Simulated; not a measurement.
Relaxed bulk IrW:

```
CELL_PARAMETERS angstrom
4.48509 0.00000 0.00000
0.00000 2.78205 0.00000
0.00000 0.00000 4.85489
ATOMIC_POSITIONS crystal
Ir 0.25000 0.50000 0.67641
Ir 0.75000 0.50000 0.32359
W 0.25000 0.00000 0.17212
W 0.75000 0.00000 0.82788
```

Miller indices refer to the conventional cell of Pmma (No. 51), a = 4.485 Å, b = 2.782 Å, c = 4.855 Å, α = 90.00°, β = 90.00°, γ = 90.00°.

The (100) slab of 5 planes, 9.0 Å thick with 15 Å of vacuum as cut; outer planes IrW (top) and IrW (bottom).

All numbers below come from DFT PBE, scalar-relativistic, plane waves, PAW. Plane waves to 420 eV, a k mesh through Γ of 12×7×1 on the computed 10-atom cell and Gaussian smearing (0.10 eV); no spin polarisation. The cell repeats along c with a dipole correction in the vacuum.

With the atoms at the bulk's places:

```yaml
Surface_energy_mean_of_both_faces: 2.82 J/m²
Work_function: 5.09 eV
```

Task: What changes when all atoms relax within this surface cell and its symmetry?

Result: The energy falls by 0.130 J/m² a face, and the largest move is 0.11 Å.

```yaml
Surface_energy_mean_of_both_faces: 2.69 J/m²
Work_function: 5.01 eV
```

```csv
plane (bottom to top),atoms,"spacing to next, bulk (Å)",relaxed (Å),change (%),rumpling (Å)
1,IrW,2.243,2.148,-4.2,0.057
2,IrW,2.243,2.258,+0.7,0.032
3,IrW,2.243,2.258,+0.7,0.000
4,IrW,2.243,2.148,-4.2,0.032
5,IrW,,,,0.057
```

Spin–orbit coupling is left out, which can shift energies with elements as heavy as these.

Wall times, where recorded: PBE single point (2 runs, 4 to 10 atoms), 12 to 95 s each on one thread (processor not recorded); PBE cell relaxation (4 atoms), 88 s on one thread of Intel Xeon 6975P-C (Granite Rapids); PBE relaxation (10 atoms), 8.8 min on one thread (processor not recorded). Each time covers all that its run computed. Some hosts were shared, so the times are rough. The program was a development build.
